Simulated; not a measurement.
Geometry optimisation: input, command and trajectory.

```yaml
crystal:
  lattice:
    - [0.0, 3.656, 3.656]
    - [3.656, 0.0, 3.656]
    - [3.656, 3.656, 0.0]
  atoms:
    - { symbol: Na, position: [0.0, 0.0, 0.0] }
    - { symbol: Na, position: [0.25, 0.25, 0.25] }
    - { symbol: In, position: [0.5, 0.5, 0.5] }
    - { symbol: In, position: [0.75, 0.75, 0.75] }
basis:
  ecutwfc: 420
kpoints:
  mp_grid: { grid: [10, 10, 10] }
hamiltonian:
  xc: pbe
scf:
  occupations: { method: gaussian, width: 0.1 }
output:
  forces: true
  stress: true
  eigenvalues: true
relax:
  adjacent_minimum: "off"
  f_tol: 0.005
  max_steps: 80
  cell: { stress_tol: 0.05 }
```

```bash
dft run input.yaml --threads 1 --pin off --max-ram 2560MiB --backend cpu --events-out ev --progress --plain --runs-dir out
```

The calculation used an electronic-structure code, DFT PBE, scalar-relativistic, plane waves, PAW.

Of 5 frames 5 are shown, positions in Å and forces in eV/Å; the SCF threshold varies from step to step. Steps run on the plane waves of an earlier cell, with a Pulay correction in the pressure. The basis is chosen afresh for the last frame, the zero of the energies, and at times for earlier ones too; energy and pressure step there, also at an unchanged geometry.

```xyz
4
Lattice="0.0000 3.6560 3.6560 3.6560 0.0000 3.6560 3.6560 3.6560 0.0000" Properties=species:S:1:pos:R:3:forces:R:3 pbc="T T T" step=1 free_energy_over_end_meV_per_atom=7.58 pressure_GPa=1.63
Na    0.0000    0.0000    0.0000    0.0000    0.0000    0.0000
Na    1.8280    1.8280    1.8280    0.0000    0.0000    0.0000
In    3.6560    3.6560    3.6560    0.0000    0.0000    0.0000
In    5.4840    5.4840    5.4840    0.0000    0.0000    0.0000
4
Lattice="0.0000 3.7046 3.7046 3.7046 0.0000 3.7046 3.7046 3.7046 0.0000" Properties=species:S:1:pos:R:3:forces:R:3 pbc="T T T" step=2 free_energy_over_end_meV_per_atom=1.12 pressure_GPa=0.55
Na    0.0000    0.0000    0.0000    0.0000    0.0000    0.0000
Na    1.8523    1.8523    1.8523    0.0000    0.0000    0.0000
In    3.7046    3.7046    3.7046    0.0000    0.0000    0.0000
In    5.5569    5.5569    5.5569    0.0000    0.0000    0.0000
4
Lattice="0.0000 3.7304 3.7304 3.7304 0.0000 3.7304 3.7304 3.7304 0.0000" Properties=species:S:1:pos:R:3:forces:R:3 pbc="T T T" step=3 free_energy_over_end_meV_per_atom=0.19 pressure_GPa=0.06
Na    0.0000    0.0000    0.0000    0.0000    0.0000    0.0000
Na    1.8652    1.8652    1.8652    0.0000    0.0000    0.0000
In    3.7304    3.7304    3.7304    0.0000    0.0000    0.0000
In    5.5956    5.5956    5.5956    0.0000    0.0000    0.0000
4
Lattice="0.0000 3.7334 3.7334 3.7334 0.0000 3.7334 3.7334 3.7334 0.0000" Properties=species:S:1:pos:R:3:forces:R:3 pbc="T T T" step=4 free_energy_over_end_meV_per_atom=0.19 pressure_GPa=0.00
Na    0.0000    0.0000    0.0000    0.0000    0.0000    0.0000
Na    1.8667    1.8667    1.8667    0.0000    0.0000    0.0000
In    3.7334    3.7334    3.7334    0.0000    0.0000    0.0000
In    5.6001    5.6001    5.6001    0.0000    0.0000    0.0000
4
Lattice="0.0000 3.7334 3.7334 3.7334 0.0000 3.7334 3.7334 3.7334 0.0000" Properties=species:S:1:pos:R:3:forces:R:3 pbc="T T T" step=5 free_energy_over_end_meV_per_atom=0.00 pressure_GPa=0.00
Na    0.0000    0.0000    0.0000    0.0000    0.0000    0.0000
Na    1.8667    1.8667    1.8667    0.0000    0.0000    0.0000
In    3.7334    3.7334    3.7334    0.0000    0.0000    0.0000
In    5.6001    5.6001    5.6001    0.0000    0.0000    0.0000
```

The run took 34 s on 1 thread of Intel(R) Xeon(R) Platinum 8488C (Sapphire Rapids) (shared host), peak memory 0.5 GiB.